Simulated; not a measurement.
# MgSe (Fm-3m): a series of runs, part 2 of 2

The steps go on from the part before.

## (5) Band structure, PBE

The input, input.yaml:

```yaml
crystal:
  lattice:
    - [0.0, 2.7255, 2.7255]
    - [2.7255, 0.0, 2.7255]
    - [2.7255, 2.7255, 0.0]
  atoms:
    - { symbol: Se, position: [0.5, 0.5, 0.5] }
    - { symbol: Mg, position: [0.0, 0.0, 0.0] }
hamiltonian:
  xc: pbe
  pseudopotentials: { kind: nc }
kpoints:
  mp_grid: { grid: [8, 8, 8] }
  band_path:
    path:
      - [[0.0, 0.0, 0.0], [0.5, 0.0, 0.5], [0.5, 0.25, 0.75], [0.375, 0.375, 0.75], [0.0, 0.0, 0.0], [0.5, 0.5, 0.5], [0.625, 0.25, 0.625], [0.5, 0.25, 0.75], [0.5, 0.5, 0.5], [0.375, 0.375, 0.75]]
      - [[0.625, 0.25, 0.625], [0.5, 0.0, 0.5]]
    npoints: 14
scf:
  occupations: { method: fermi_dirac, width: 0.05 }
  n_extra_bands: 6
output:
  forces: true
  stress: true
  eigenvalues: true
  fatbands: false
  write_density: true
  write_potential: true
  elf: true
  volumetric_format: npy
```

Potentials or basis: NC.

Run with:

```sh
> dft run input.yaml --threads 2 --pin off --max-ram 5632MiB --backend cpu --events-out ev --progress --plain --runs-dir out
```

The program printed:

```text
Warning: RAYON_NUM_THREADS=2 ignored (pool sized by the plan → 2); use --threads N
scf.n_extra_bands = 6 over 13 filled bands (N_el = 26.0): the run solves 19 bands
Engine: dft, x86_64-unknown-linux-gnu
Pseudopotentials: kind: nc
Pseudopotential: Se, nc, valence charge 16, recommended cutoff 1170.089609 eV (normal), Se.nc.paw
Pseudopotential: Mg, nc, valence charge 10, recommended cutoff 1142.878222 eV (normal), Mg.nc.paw
Functional definition: PBE
  parameter kappa = 0.804
  parameter beta = 0.06672455060314922
  exchange = pbe_x(kappa = kappa, mu = beta*pi^2/3)
  correlation = pbe_c(beta = beta)
Crystal: 2 atoms, lattice volume = 40.492 Å³
Basis set: ecut = 1170.089609 eV, 3695 PW (Γ), exchange–correlation on 90×90×90 points (8 copies of the dense FFT grid, shifted against one another)
Bands: 19, of which v1, the nominal top of the filled ones, is band 13 counted from 1 (12 counted from 0)
Symmetry: 48 space group operations
Space group: Fm-3m (ITA 225), of the structure as read, at distance tolerance 3.4e-5 Å
k-points: 29 of 512
Non-local potential: Se, projectors of the file, l = 0: 2, l = 1: 2, l = 2: 2
Non-local potential: Mg, projectors of the file, l = 0: 2, l = 1: 2
Initial density: superposition of atomic densities (chi_scale 0.1, normalization cell, long waves kept (reshape's long-wave potential 0.00 eV rms))
Initial wavefunctions: pseudopotential atomic-orbital guess
Functional: x = pbe(κ = 0.804, μ = 0.2195149727645171), c = pbe(β = 0.06672455060314922)
SCF iter   1: F=—  HF=-4918.154371 eV  |F-HF|=—  |Δ(HF+E_count)|=         —  Δρ=6.46e-2  dr2=9.09e-1  ethr=3.10e-3  ⟨swp⟩=6.0  Hψ=3008  notcnv=0
preconditioner: auto → none  [insulator: Δε(μ)=1.146 eV  Ē_g=12.568 eV  σ=0.050 eV  W_gap=1.00  n_scr=14 (ndim 8)  ℏωp=16.5 eV  f_vac=0.000  D(μ)=0.00/eV (n_scr^D=0)  ε∞_Penn≈2.7]
SCF iter   2: F=—  HF=-4917.740809 eV  |F-HF|=—  |Δ(HF+E_count)|=   4.14e-1  Δρ=1.97e-2  dr2=8.16e-2  ethr=3.10e-3  ⟨swp⟩=3.5  Hψ=1338  notcnv=0  defer=43
SCF iter   3: F=—  HF=-4917.731446 eV  |F-HF|=—  |Δ(HF+E_count)|=   9.36e-3  Δρ=7.22e-3  dr2=6.97e-3  ethr=3.14e-4  ⟨swp⟩=2.0  Hψ=908  notcnv=0  defer=43
SCF iter   4: F=—  HF=-4917.733425 eV  |F-HF|=—  |Δ(HF+E_count)|=   1.98e-3  Δρ=1.47e-3  dr2=3.02e-4  ethr=2.68e-5  ⟨swp⟩=2.8  Hψ=908  notcnv=0  defer=43
SCF iter   5: F=—  HF=-4917.733595 eV  |F-HF|=—  |Δ(HF+E_count)|=   1.70e-4  Δρ=1.04e-4  dr2=1.41e-6  ethr=1.16e-6  ⟨swp⟩=2.0  Hψ=622  notcnv=0  defer=43
SCF iter   6: F=—  HF=-4917.733519 eV  |F-HF|=—  |Δ(HF+E_count)|=   7.56e-5  Δρ=1.99e-5  dr2=3.65e-8  ethr=3.85e-10  ⟨swp⟩=17.0  Hψ=4447  notcnv=0
SCF iter   7: F=-4917.733519 eV  HF=-4917.733519 eV  |F-HF|=3.24e-10  |Δ(HF+E_count)|=   1.20e-8  Δρ=1.76e-6  dr2=5.81e-10  ethr=1.40e-10  ⟨swp⟩=6.5  Hψ=3107  notcnv=0
SCF 1 converged in 7 iterations: F = -4917.733519 eV  dr2 = 5.81e-10
NSCF: frozen V_eff on 142 k-points
SCF converged after 7 iterations
Free energy (F): -4917.733519 eV
Harris-Foulkes:  -4917.733519 eV  (|F-HF|=3.24e-10)
Internal energy: -4917.733519 eV  (E = F + TS)
E sigma→0 (E₀):  -4917.733519 eV
Fermi energy:    9.002975 eV
--- Per-component energies (eV) ---
  E_band       = -693.817286
  E_kinetic    = 3056.984089
  E_local      = -4193.230400  (includes V_loc(G=0)·N_el)
  E_nonlocal   = -1765.037827
  E_hartree    = 1476.358539
  E_xc         = -876.350043
  E_vxc        = -745.250140  (∫ρ·V_xc dr)
  E_ewald      = -2616.457878
  E_smearing   = -0.000000  (= −TS)
  E_closure    = 0.000000  (closes the sum)
  Σ components = -4917.733519   (vs F -4917.733519, Δ=0.00e0)
--- Forces (eV/Å), atoms counted from 1 ---
  atom   1  Se     0.00000000    -0.00000000    -0.00000000
  atom   2  Mg    -0.00000000     0.00000000     0.00000000
  max |Σ_I F_I| component: 7.37e-28 eV/Å
--- Stress (GPa, compression-positive) ---
        2.015257       0.000000      -0.000000
       -0.000000       2.015257      -0.000000
        0.000000       0.000000       2.015257
  P = ⅓ Tr σ = 2.0153 GPa (20.153 kbar)
--- Band table (eV; the first three rows and the last of 29) ---
  k-point 0: bands = ["-67.3139", "-38.2151", "-38.2151", "-38.2075", "-38.2075", "-38.2075", "-34.0672", "-34.0672", "-34.0672", "-4.8748", "8.0708", "8.0708", "8.0708", "10.6703", "15.5024", "15.5024", "15.5024", "18.0765", "18.0765"]
  k-point 1: bands = ["-67.3138", "-38.2151", "-38.2151", "-38.2074", "-38.2074", "-38.2074", "-34.0677", "-34.0672", "-34.0672", "-4.7416", "6.8543", "7.9701", "7.9701", "11.6355", "15.1850", "15.7278", "15.7278", "17.0658", "17.0658"]
  k-point 2: bands = ["-67.3138", "-38.2152", "-38.2152", "-38.2074", "-38.2073", "-38.2073", "-34.0689", "-34.0673", "-34.0673", "-4.3848", "5.0601", "7.7519", "7.7519", "12.2010", "15.1632", "15.1632", "15.8483", "17.6791", "17.6791"]
  k-point 28: bands = ["-67.3137", "-38.2152", "-38.2151", "-38.2072", "-38.2072", "-38.2068", "-34.0694", "-34.0694", "-34.0683", "-3.3997", "4.7607", "4.7607", "5.5234", "12.6239", "15.0698", "15.6517", "15.6517", "21.2050", "21.2050"]
```

Wall time 2 s (2 threads of AMD EPYC 9R45 (Zen 5), shared host); peak memory 0.55 GiB.

What came out:

* Free energy: -4917.7335 eV
* Pressure: 2.0 GPa
* Band gap on the k mesh: 1.82 eV, indirect (least direct gap 2.60 eV)
* Band gap along the path: 1.82 eV, indirect (least direct gap 2.60 eV)

Levels at the corners of the path, in eV from the valence-band top:
| point | band 11 | band 12 | band 13 | band 14 | band 15 | band 16 |
| --- | --- | --- | --- | --- | --- | --- |
| Γ | 0.00 | 0.00 | 0.00 | 2.60 | 7.43 | 7.43 |
| X | -4.25 | -1.78 | -1.78 | 1.82 | 3.97 | 11.74 |
| W | -3.31 | -3.31 | -2.55 | 4.55 | 7.00 | 7.58 |
| K | -3.77 | -3.33 | -1.43 | 3.06 | 6.29 | 8.96 |
| Γ | 0.00 | 0.00 | 0.00 | 2.60 | 7.43 | 7.43 |
| L | -4.94 | -0.58 | -0.58 | 3.83 | 6.12 | 6.12 |
| U | -3.77 | -3.33 | -1.43 | 3.06 | 6.29 | 8.96 |
| W | -3.31 | -3.31 | -2.55 | 4.55 | 7.00 | 7.58 |
| L | -4.94 | -0.58 | -0.58 | 3.83 | 6.12 | 6.12 |
| K | -3.77 | -3.33 | -1.43 | 3.06 | 6.29 | 8.96 |
| U | -3.77 | -3.33 | -1.43 | 3.06 | 6.29 | 8.96 |
| X | -4.25 | -1.78 | -1.78 | 1.82 | 3.97 | 11.74 |

## (6) Summary

| potentials or basis | cutoff (eV) | gap on the mesh (eV) | pressure (GPa) |
| --- | --- | --- | --- |
| PseudoDojo standard (PBE files) | 1170 | 1.82 | 2.1 |
| PseudoDojo stringent (PBE files) | 1415 | 1.82 | 2.1 |
| built-in PAW earlier set | 620 | 1.82 | 2.0 |
| NC | 1170 | 1.82 | 2.0 |

Alike in all rows: task band structure; level PBE; no spin polarisation; cell as given; k mesh 8 × 8 × 8; smearing fermi-dirac 0.05 eV.

Total energies depend on the potentials used, so only differences within one code and one set of settings carry meaning.
